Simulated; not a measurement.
The system is MgNi3C.

```
Ni Mg C
1.0
     3.80890    0.00000    0.00000
     0.00000    3.80890    0.00000
     0.00000    0.00000    3.80890
Ni Mg C
3 1 1
Direct
  0.50000 0.50000 0.00000
  0.50000 0.00000 0.50000
  0.00000 0.50000 0.50000
  0.00000 0.00000 0.00000
  0.50000 0.50000 0.50000
```

* Program: an electronic-structure code
* Task: single point
* Functional: PBEsol
* Potentials or basis: built-in PAW
* Cutoff: 420 eV (not typed: the program's choice for these potentials)
* k mesh: 7 × 7 × 7
* Occupations: fermi-dirac, width 0.05 eV
* Spin: collinear spin, ferromagnetic start
* Starting moments: [1.0, 1.0, 1.0, 0.0, 0.0] μB

On this cell: pressure -5.3 GPa; largest force zero by symmetry; net moment 0.00 μB per cell; band gap on the k mesh none (metal or under the smearing width).

The same run follows on a disturbed copy (atoms moved at random, drawn with an rms of 0.05 Å):

```
Ni Mg C
1.0
     3.80890    0.00000    0.00000
     0.00000    3.80890    0.00000
     0.00000    0.00000    3.80890
Ni Mg C
3 1 1
Direct
  0.50837 0.49823 0.98278
  0.50610 0.00430 0.50667
  0.00668 0.49767 0.50706
  0.99879 0.00142 0.00292
  0.49061 0.50351 0.49868
```

**Question.** What changes?

**Answer.** The energy (extrapolated to zero smearing) moves by +12.2 meV/atom; pressure -4.6 GPa; largest force 1.040 eV/Å; net moment 0.00 μB per cell; band gap on the k mesh none (metal or under the smearing width).

Forces in eV/Å, atoms in the order of the input:
```
Ni  -0.100  0.069  1.033
Ni  -0.050 -0.123 -0.194
Ni  -0.714  0.078 -0.200
Mg   0.166 -0.070  0.080
C    0.699  0.045 -0.718
```

Stress tensor (GPa, compression positive):
```
-4.27  0.03  0.09
 0.03 -5.15  0.05
 0.09  0.05 -4.25
```

Caveats: the PAW data sets come from PBE, with cores solved anew for the run's functional, which leaves a small shift of forces and pressure; the starting moments weren't kept.

Cost: of two timed runs behind this (PBEsol single point; inputs of 5 atoms), the shorter took 6.1 s of wall time and the longer 78 s, on 2 threads of Arm Neoverse V2. Launch command: `dft run input.yaml --threads 2 --pin off --max-ram 5632MiB --backend cpu --events-out ev --progress --plain --runs-dir out`. The hosts were shared with other jobs. The program was a development build.
